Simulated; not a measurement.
Vibrational response of Zn2SnO4

All numbers below come from an electronic-structure code, DFT PBE, scalar-relativistic, plane waves, PAW. Plane waves to 420 eV; Γ-centred k mesh 6×6×6; fixed occupations. No spin polarisation. Phonons by linear response, acoustic sum rule imposed.

Relaxed structure:
```xyz
14
Lattice="-3.0433 3.1572 4.4002 3.0433 -3.1572 4.4002 3.0433 3.1572 -4.4002" Properties=species:S:1:pos:R:3 pbc="T T T"
Zn    0.0000    1.5786    1.2489
Zn    3.0433    1.5786    3.1514
Zn    1.5216   -1.5786    2.2001
Zn    1.5216    1.5786   -2.2001
Sn    0.0000    0.0000    4.4002
Sn    3.0433    0.0000    0.0000
O     0.0000    0.1090    6.4631
O     3.0433   -0.1090    2.0629
O    -1.4211    1.5786    4.4053
O     1.4211    1.5786    4.4053
O     1.6222    1.5786   -0.0051
O     4.4644    1.5786   -0.0051
O     0.0000    3.2662    2.3374
O     3.0433    3.0482   -2.0629
```

Spin–orbit coupling is left out, which matters for heavy elements.

Optical modes at Γ (transverse, no macroscopic field); i marks an imaginary frequency:
```tsv
frequency (meV)	degeneracy	IR intensity of the level ((D/Å)²/amu)
8.7	1	0.00
11.6	1	0.00
12.4	1	0.02
17.5	1	0.06
17.7	1	2.55
18.0	1	1.21
18.5	1	0.49
19.0	1	0.00
19.2	1	0.00
19.3	1	0.00
20.4	1	0.00
28.9	1	9.76
29.4	1	0.00
31.5	1	0.00
31.6	1	11.73
32.4	1	0.74
35.2	1	0.00
36.8	1	7.14
37.1	1	18.86
40.5	1	0.00
40.6	1	2.97
42.7	1	66.27
42.9	1	24.03
44.4	1	0.00
46.7	1	0.00
50.3	1	0.00
50.8	1	0.00
53.2	1	4.45
55.2	1	0.92
55.3	1	0.00
57.1	1	24.63
57.9	1	0.00
59.6	1	0.00
62.3	1	0.00
63.6	1	15.38
65.0	1	1.44
69.8	1	0.00
72.9	1	2.79
74.4	1	0.00
```

All 39 optical modes at Γ are real: no displacement of atoms at fixed cell lowers the energy to second order. Strains and modes at other wave vectors aren't tested by this run.

| Item | Value |
| --- | --- |
| Electronic dielectric constant ε∞ (principal values) | 4.49, 4.64, 4.79 |
| Static dielectric constant ε0 (principal values) | 12.4, 12.4, 12.8 |
| Refractive index √ε∞, mean | 2.15 |
| Kohn–Sham gap on the mesh | 0.86 eV |
| Cost | 20 min on 4 threads of Intel(R) Xeon(R) Processor @ 2.70GHz, on a shared host, peak memory 6 GiB |

Born effective charges (e):
```
       atom Z*xx Z*yy Z*zz mean
Zn (atom 1)   2.51   2.26   2.40   2.39
Zn (atom 3)   2.33   2.27   2.20   2.27
Sn (atom 5)   3.08   4.42   3.70   3.74
 O (atom 7)  -1.71  -2.26  -2.17  -2.05
 O (atom 9)  -2.26  -2.21  -1.98  -2.15
```

Whether Zn2SnO4 exists in this form wasn't checked.